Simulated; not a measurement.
Molecular dynamics of BaAg₂SnS₄

input.yaml

```yaml
crystal:
  lattice:
    - [6.966381, 0.0, 0.0]
    - [0.0, 7.243857, 0.0]
    - [0.0, 0.0, 8.250089]
  atoms:
    - { symbol: Ba, position: [0.0, 0.0, 0.0] }
    - { symbol: Ag, position: [0.0, 0.5, 0.2041] }
    - { symbol: Ag, position: [0.5, 0.0, 0.2959] }
    - { symbol: Sn, position: [0.0, 0.0, 0.5] }
    - { symbol: S, position: [0.2984, 0.3057, 0.8319] }
    - { symbol: S, position: [0.2984, 0.6943, 0.1681] }
    - { symbol: S, position: [0.2016, 0.8057, 0.6681] }
    - { symbol: S, position: [0.2016, 0.1943, 0.3319] }
    - { symbol: Ba, position: [0.5, 0.5, 0.5] }
    - { symbol: Ag, position: [0.5, 0.0, 0.7041] }
    - { symbol: Ag, position: [0.0, 0.5, 0.7959] }
    - { symbol: Sn, position: [0.5, 0.5, 0.0] }
    - { symbol: S, position: [0.7984, 0.8057, 0.3319] }
    - { symbol: S, position: [0.7984, 0.1943, 0.6681] }
    - { symbol: S, position: [0.7016, 0.3057, 0.1681] }
    - { symbol: S, position: [0.7016, 0.6943, 0.8319] }
basis:
  ecutwfc: 420.0
kpoints:
  mp_grid: { grid: [2, 2, 2] }
hamiltonian:
  xc: pbesol
scf:
  occupations: { method: fermi_dirac, width: 0.3 }
  lower_state_search: "off"
md:
  timestep: 1.5
  n_steps: 110
  ensemble: nvt_langevin
  temperature: 3500.0
  initial_velocities: maxwell_boltzmann
  seed: 206495
  friction: 0.02
```

Launched with:

```bash
$ dft run input.yaml --threads 2 --pin off --max-ram 5120MiB --backend cpu --events-out ev --progress --plain --runs-dir out
```

It starts from an unrelaxed structure (largest force component 0.23 eV/Å).

Output, in part (one step line in 2):

```
md step     0: t =     0.00 fs  T =  3281.2 K  F+E_penalty+E_count = -60805.14883364 eV  E_kin = 6.786150 eV  (11 SCF iters)
md step     2: t =     3.00 fs  T =  3191.3 K  F+E_penalty+E_count = -60805.07761919 eV  E_kin = 6.600085 eV  (10 SCF iters)
md step     4: t =     6.00 fs  T =  2800.7 K  F+E_penalty+E_count = -60804.91728817 eV  E_kin = 5.792364 eV  (10 SCF iters)
md step     6: t =     9.00 fs  T =  3342.2 K  F+E_penalty+E_count = -60804.71052989 eV  E_kin = 6.912131 eV  (5 SCF iters)
md step     8: t =    12.00 fs  T =  3512.3 K  F+E_penalty+E_count = -60804.48504276 eV  E_kin = 7.264012 eV  (5 SCF iters)
md step    10: t =    15.00 fs  T =  3396.4 K  F+E_penalty+E_count = -60804.27752031 eV  E_kin = 7.024307 eV  (7 SCF iters)
md step    12: t =    18.00 fs  T =  3105.9 K  F+E_penalty+E_count = -60804.11783351 eV  E_kin = 6.423450 eV  (5 SCF iters)
md step    14: t =    21.00 fs  T =  3070.7 K  F+E_penalty+E_count = -60803.95300650 eV  E_kin = 6.350734 eV  (5 SCF iters)
md step    16: t =    24.00 fs  T =  2814.3 K  F+E_penalty+E_count = -60803.83287935 eV  E_kin = 5.820378 eV  (6 SCF iters)
md step    18: t =    27.00 fs  T =  3110.5 K  F+E_penalty+E_count = -60803.74297370 eV  E_kin = 6.432928 eV  (5 SCF iters)
md step    20: t =    30.00 fs  T =  2960.8 K  F+E_penalty+E_count = -60803.65815400 eV  E_kin = 6.123394 eV  (7 SCF iters)
md step    22: t =    33.00 fs  T =  3278.6 K  F+E_penalty+E_count = -60803.55002956 eV  E_kin = 6.780610 eV  (5 SCF iters)
md step    24: t =    36.00 fs  T =  3746.8 K  F+E_penalty+E_count = -60803.34020509 eV  E_kin = 7.748967 eV  (5 SCF iters)
md step    26: t =    39.00 fs  T =  3653.8 K  F+E_penalty+E_count = -60803.03167086 eV  E_kin = 7.556557 eV  (5 SCF iters)
md step    28: t =    42.00 fs  T =  3408.7 K  F+E_penalty+E_count = -60802.61389254 eV  E_kin = 7.049695 eV  (6 SCF iters)
md step    30: t =    45.00 fs  T =  3415.6 K  F+E_penalty+E_count = -60802.05808582 eV  E_kin = 7.064086 eV  (7 SCF iters)
md step    32: t =    48.00 fs  T =  2961.2 K  F+E_penalty+E_count = -60801.42939133 eV  E_kin = 6.124279 eV  (6 SCF iters)
md step    34: t =    51.00 fs  T =  2873.5 K  F+E_penalty+E_count = -60800.78748971 eV  E_kin = 5.942928 eV  (5 SCF iters)
md step    36: t =    54.00 fs  T =  2527.8 K  F+E_penalty+E_count = -60800.15250881 eV  E_kin = 5.227927 eV  (5 SCF iters)
md step    38: t =    57.00 fs  T =  2012.6 K  F+E_penalty+E_count = -60799.86347934 eV  E_kin = 4.162432 eV  (5 SCF iters)
md step    40: t =    60.00 fs  T =  2151.0 K  F+E_penalty+E_count = -60799.88658256 eV  E_kin = 4.448603 eV  (7 SCF iters)
md step    42: t =    63.00 fs  T =  2851.8 K  F+E_penalty+E_count = -60800.23520400 eV  E_kin = 5.897980 eV  (5 SCF iters)
md step    44: t =    66.00 fs  T =  3100.1 K  F+E_penalty+E_count = -60800.68738495 eV  E_kin = 6.411548 eV  (6 SCF iters)
md step    46: t =    69.00 fs  T =  3001.2 K  F+E_penalty+E_count = -60801.11164746 eV  E_kin = 6.206982 eV  (6 SCF iters)
md step    48: t =    72.00 fs  T =  3045.8 K  F+E_penalty+E_count = -60801.33841809 eV  E_kin = 6.299199 eV  (6 SCF iters)
md step    50: t =    75.00 fs  T =  3594.5 K  F+E_penalty+E_count = -60801.47089160 eV  E_kin = 7.433933 eV  (7 SCF iters)
md step    52: t =    78.00 fs  T =  3875.6 K  F+E_penalty+E_count = -60801.58379506 eV  E_kin = 8.015421 eV  (6 SCF iters)
md step    54: t =    81.00 fs  T =  3361.5 K  F+E_penalty+E_count = -60801.54487958 eV  E_kin = 6.952145 eV  (6 SCF iters)
md step    56: t =    84.00 fs  T =  3599.7 K  F+E_penalty+E_count = -60801.40979628 eV  E_kin = 7.444777 eV  (6 SCF iters)
md step    58: t =    87.00 fs  T =  3300.3 K  F+E_penalty+E_count = -60801.17900868 eV  E_kin = 6.825628 eV  (6 SCF iters)
md step    60: t =    90.00 fs  T =  3662.1 K  F+E_penalty+E_count = -60801.00407192 eV  E_kin = 7.573909 eV  (7 SCF iters)
md step    62: t =    93.00 fs  T =  3254.5 K  F+E_penalty+E_count = -60800.97934253 eV  E_kin = 6.730800 eV  (7 SCF iters)
md step    64: t =    96.00 fs  T =  3605.5 K  F+E_penalty+E_count = -60801.18519783 eV  E_kin = 7.456710 eV  (7 SCF iters)
md step    66: t =    99.00 fs  T =  3494.1 K  F+E_penalty+E_count = -60801.50762082 eV  E_kin = 7.226331 eV  (7 SCF iters)
md step    68: t =   102.00 fs  T =  3535.8 K  F+E_penalty+E_count = -60801.78082501 eV  E_kin = 7.312560 eV  (6 SCF iters)
md step    70: t =   105.00 fs  T =  3514.7 K  F+E_penalty+E_count = -60801.91504352 eV  E_kin = 7.268898 eV  (7 SCF iters)
md step    72: t =   108.00 fs  T =  3893.5 K  F+E_penalty+E_count = -60801.96996586 eV  E_kin = 8.052354 eV  (6 SCF iters)
md step    74: t =   111.00 fs  T =  3161.8 K  F+E_penalty+E_count = -60801.89105852 eV  E_kin = 6.539046 eV  (6 SCF iters)
md step    76: t =   114.00 fs  T =  2758.9 K  F+E_penalty+E_count = -60801.72398404 eV  E_kin = 5.705866 eV  (5 SCF iters)
md step    78: t =   117.00 fs  T =  2632.5 K  F+E_penalty+E_count = -60801.61202864 eV  E_kin = 5.444482 eV  (6 SCF iters)
md step    80: t =   120.00 fs  T =  3123.5 K  F+E_penalty+E_count = -60801.60264452 eV  E_kin = 6.459825 eV  (7 SCF iters)
md step    82: t =   123.00 fs  T =  2829.6 K  F+E_penalty+E_count = -60801.55547709 eV  E_kin = 5.852116 eV  (6 SCF iters)
md step    84: t =   126.00 fs  T =  2956.8 K  F+E_penalty+E_count = -60801.41876546 eV  E_kin = 6.115081 eV  (5 SCF iters)
md step    86: t =   129.00 fs  T =  3172.7 K  F+E_penalty+E_count = -60801.22810163 eV  E_kin = 6.561728 eV  (6 SCF iters)
md step    88: t =   132.00 fs  T =  2667.0 K  F+E_penalty+E_count = -60800.99753573 eV  E_kin = 5.515783 eV  (5 SCF iters)
md step    90: t =   135.00 fs  T =  2621.1 K  F+E_penalty+E_count = -60800.66040040 eV  E_kin = 5.420835 eV  (7 SCF iters)
md step    92: t =   138.00 fs  T =  2757.6 K  F+E_penalty+E_count = -60800.28286200 eV  E_kin = 5.703184 eV  (5 SCF iters)
md step    94: t =   141.00 fs  T =  2436.6 K  F+E_penalty+E_count = -60799.95267860 eV  E_kin = 5.039334 eV  (6 SCF iters)
md step    96: t =   144.00 fs  T =  2932.7 K  F+E_penalty+E_count = -60799.88514879 eV  E_kin = 6.065346 eV  (5 SCF iters)
md step    98: t =   147.00 fs  T =  3553.4 K  F+E_penalty+E_count = -60799.88148916 eV  E_kin = 7.348988 eV  (5 SCF iters)
md step   100: t =   150.00 fs  T =  4061.2 K  F+E_penalty+E_count = -60799.91321193 eV  E_kin = 8.399163 eV  (7 SCF iters)
md step   102: t =   153.00 fs  T =  4219.2 K  F+E_penalty+E_count = -60799.99978785 eV  E_kin = 8.726014 eV  (5 SCF iters)
md step   104: t =   156.00 fs  T =  3848.1 K  F+E_penalty+E_count = -60800.03517830 eV  E_kin = 7.958402 eV  (5 SCF iters)
md step   106: t =   159.00 fs  T =  3648.7 K  F+E_penalty+E_count = -60799.96187333 eV  E_kin = 7.546149 eV  (6 SCF iters)
md step   108: t =   162.00 fs  T =  3716.2 K  F+E_penalty+E_count = -60799.82591650 eV  E_kin = 7.685671 eV  (5 SCF iters)
md step   110: t =   165.00 fs  T =  3115.0 K  F+E_penalty+E_count = -60799.55886478 eV  E_kin = 6.442410 eV  (7 SCF iters)
```

All steps were run. A run of 0.17 ps of so small a system gives no equilibrium averages. Limits of this set-up: coarse k mesh.

Mean squared displacements from the first frame to the last, about the centre of mass: Ba 0.33 Å², Ag 0.59 Å², Sn 0.08 Å², S 0.43 Å².

Last frame:

```xyz
16
Lattice="6.9664 0.0000 0.0000 0.0000 7.2439 0.0000 0.0000 0.0000 8.2501" Properties=species:S:1:pos:R:3
Ba -0.230 -0.299 0.193
Ag -0.147 3.924 1.418
Ag 3.292 0.161 2.138
Sn -0.045 -0.240 3.670
S 1.213 2.252 7.050
S 1.683 5.199 1.162
S 0.743 5.047 5.474
S 1.151 1.325 2.051
Ba 3.774 3.929 3.846
Ag 2.724 0.646 5.914
Ag -0.764 2.554 6.166
Sn 3.195 3.689 -0.362
S 5.234 6.103 2.355
S 5.097 0.927 5.065
S 5.215 2.445 0.528
S 5.350 4.662 6.779
```

The run took 9.8 min on 2 threads of Intel(R) Xeon(R) 6975P-C (Granite Rapids) (shared host), peak memory 1.3 GiB.
